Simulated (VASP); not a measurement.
The system is SrMg3.

```
Sr Mg
1.0
     3.48191    0.00000    0.00000
     0.00000    5.44484    0.00000
     0.00000    0.00000    6.30342
Sr Mg
1 3
Cartesian
  1.7410 0.0000 1.0195
  1.7410 2.7224 5.0966
  0.0000 2.7224 2.3536
  0.0000 0.0000 4.1371
```

The cell comes from a database or a generator and needn't be the stable form of this composition.

| Quantity | Value |
| --- | --- |
| Program | VASP 6.6.1 |
| Task | relaxation of cell and atoms |
| Functional | PBE |
| Potentials or basis | VASP PAW PBE potentials, release 54 (Sr_sv, Mg) |
| Cutoff | 600 eV |
| k mesh | 6 × 4 × 3 |
| Occupations | fermi-dirac, width 0.05 eV |
| Spin | no spin polarisation |

At the start: pressure 0.2 GPa; volume 29.88 Å³/atom.

Task: Where does the relaxation end?

Result: Over 14 steps the energy falls by 9.1 meV/atom and the volume is 30.54 Å³/atom (+2.2 %); space group Pmm2 (No. 25, to 0.05 Å).

The path:
```csv
step,energy change (eV),largest force (eV/Å),pressure (GPa),volume (Å³)
1,0.0000,0.0878,0.19,119.50
2,-0.0107,0.0751,0.11,120.12
3,-0.0267,0.1263,-0.11,121.88
4,-0.0267,0.1313,-0.12,121.98
5,-0.0290,0.1181,0.00,121.46
6,-0.0307,0.0905,0.26,120.43
7,-0.0323,0.0753,0.22,120.74
8,-0.0351,0.0519,0.09,121.68
9,-0.0324,0.1125,-0.14,123.57
10,-0.0354,0.0569,0.03,122.18
11,-0.0358,0.0414,0.00,122.31
12,-0.0361,0.0131,-0.10,122.70
13,-0.0362,0.0100,-0.08,122.61
14,-0.0363,0.0080,0.01,122.17
```

Final structure:
```yaml
crystal:
  lattice:
    - [3.67987, 0.00000, 0.00000]
    - [0.00000, 5.28801, 0.00000]
    - [0.00000, 0.00000, 6.27841]
  atoms:
    - { symbol: Sr, position: [0.50000, 0.00000, 0.16471] }
    - { symbol: Mg, position: [0.50000, 0.50000, 0.79391] }
    - { symbol: Mg, position: [0.00000, 0.50000, 0.38017] }
    - { symbol: Mg, position: [0.00000, 0.00000, 0.66121] }
```

Timing: the PBE cell relaxation behind this (4 atoms in its input) took 13 min (wall time) on one MPI rank of Intel Xeon Platinum 8259CL (Skylake/Cascade Lake). Launch command: `mpirun -np 1 vasp_std > vasp.out`. The host was shared with other jobs.
